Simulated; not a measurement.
A run of the program is set up as follows.

Contents of run.py:

```python
import json

import ase.io
import numpy as np
from ase.calculators.calculator import CalculationFailed, Calculator
from ase.stress import full_3x3_to_voigt_6_stress
from ase.units import GPa
from ase.eos import EquationOfState

import dft as az

class DftCalculator(Calculator):
    implemented_properties = ["energy", "free_energy", "forces", "stress", "magmom"]

    def calculate(self, atoms, properties, system_changes):
        super().calculate(atoms, properties, system_changes)
        structure = atoms.copy()
        structure.set_constraint()
        structure.set_momenta(None)
        structure.set_masses(None)
        outcome = (
            az.Crystal.from_ase(structure)
            .calculation()
            .basis(xc_grid=2)
            .kpoints(8, 8, 8)
            .functional(exchange="slater", correlation="vwn5")
            .pseudopotentials(kind="nc", accuracy="stringent")
            .scf(tolerance=2e-10)
            .occupations(method="fermi_dirac", width=0.15)
            .forces()
            .stress()
            .run(threads=2)
        )
        if not outcome.report["converged"]:
            raise CalculationFailed("SCF not converged")
        report = outcome.report
        self.results = {
            "free_energy": report["lagrangian_ev"],
            "energy": report["lagrangian_ev"],
            "forces": np.array(report["forces_ev_ang"]),
            "stress": -GPa * full_3x3_to_voigt_6_stress(report["stress_gpa"]),
            "magmom": report["magnetization_mub"],
        }

np.set_printoptions(precision=5, suppress=True, linewidth=110)
atoms = ase.io.read("POSCAR", format="vasp")
atoms.calc = DftCalculator()
cell = atoms.cell.copy()
volumes, energies = [], []
for x in (0.94, 0.96, 0.98, 1.0, 1.02, 1.04, 1.06):
    atoms.set_cell(cell * x ** (1 / 3), scale_atoms=True)
    volumes.append(atoms.get_volume() / len(atoms))
    energies.append(atoms.get_potential_energy() / len(atoms))
    print(f"x {x:.2f}  V = {volumes[-1]:.4f} A^3/atom  E = {energies[-1]:.6f} eV/atom  P = {-atoms.get_stress()[:3].mean() / GPa:.3f} GPa")
v0, e0, b0 = EquationOfState(volumes, energies, eos="birch").fit()
print(f"V0 = {v0:.4f} A^3/atom, E0 = {e0:.6f} eV/atom, B0 = {b0 / GPa:.2f} GPa")
```

Contents of POSCAR:

```
SnSe
1.0
    0.0000000000      3.0496098055      3.0496098055
    3.0496098055      0.0000000000      3.0496098055
    3.0496098055      3.0496098055      0.0000000000
Sn Se
1 1
Direct
    0.0000000000      0.0000000000      0.0000000000
    0.5000000000      0.5000000000      0.5000000000
```

Potentials or basis: PseudoDojo stringent.

Run with:

```console
$ python run.py
```

Q: Predict the bulk modulus.

A: 60 GPa (rough).

Q: What does it give for the equilibrium volume?

A: 25.58 Å³/atom (rough: see the caveat).

Energy against volume, from the lowest point:
```
volume (Å³/atom)  energy (meV/atom)
          26.660               0.00
          27.227               9.81
          27.795              22.96
          28.362              39.06
          28.929              57.79
          29.496              78.85
          30.063             101.97
```

Caveat: the minimum lies near or beyond the end of the volumes run; the potentials were made for another functional, which shifts forces and pressure.

Timing: the SVWN5 equation of state behind this (2 atoms in its input) took 33 s (wall time) on 2 threads of Arm Neoverse V2. The host was shared, so the time is rough. The program was a development build.
